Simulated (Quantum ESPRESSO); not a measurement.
**HfTe2 under changes of volume**

One of the cells (32.358 Å³/atom); the others are scaled copies at fixed shape and fractional positions:

```
Hf Te
1.0
     3.99240    0.00000    0.00000
    -1.99620    3.45752    0.00000
     0.00000    0.00000    7.03236
Hf Te
1 2
Cartesian
  0.0000 0.0000 0.0000
  1.9962 1.1525 5.2933
  0.0000 2.3050 1.7391
```

The cell is a database's computed one.

- Program: Quantum ESPRESSO 7.5
- Functional: PBE
- Potentials or basis: SSSP 1.3 efficiency PBE
- Cutoff: 816 eV
- Density cutoff: 5987 eV
- k mesh: 8 × 8 × 4
- Occupations: fermi-dirac, width 0.05 eV
- Spin: no spin polarisation

```tsv
volume (Å³/atom)	energy over the lowest point (meV/atom)	pressure (GPa)	largest force (eV/Å)
30.416	33.38	5.0	0.937
31.063	16.45	3.4	0.683
31.711	5.62	2.0	0.447
32.358	?	?	?
33.005	0.00	-0.5	0.022
33.652	4.16	-1.5	0.169
34.299	12.34	-2.5	0.349
```

Task: What does the run at 32.358 Å³/atom give?

Result: Energy over the lowest point 0.32 meV/atom; pressure 0.7 GPa; largest force 0.227 eV/Å.

Worked out: A Birch-Murnaghan fit of order 3 (a polynomial in V^(-2/3)) to the other rows has its minimum at 32.72 Å³/atom with B0 = V·E''(V) = 59 GPa and B' = 4.2 at fixed shape and positions, which overstates the stiffness. It gives 0.33 meV/atom at 32.358 Å³/atom, against the run's 0.32, and -dE/dV = 0.7 GPa, against 0.7.

Energies are extrapolated to zero smearing.

Caveats: this functional lacks dispersion, which binds the layers, so the pressure and a relaxed spacing across them are unreliable.

Run times: 7 timed runs behind this (PBE single point; inputs of 3 atoms) needed 81 s to 1.7 min of wall time each (median 95 s), on one thread of AMD EPYC 7R43 (Zen 3). Launch command: `OMP_NUM_THREADS=1 pw.x -in pw.in > pw.out`. The hosts were shared with other jobs.
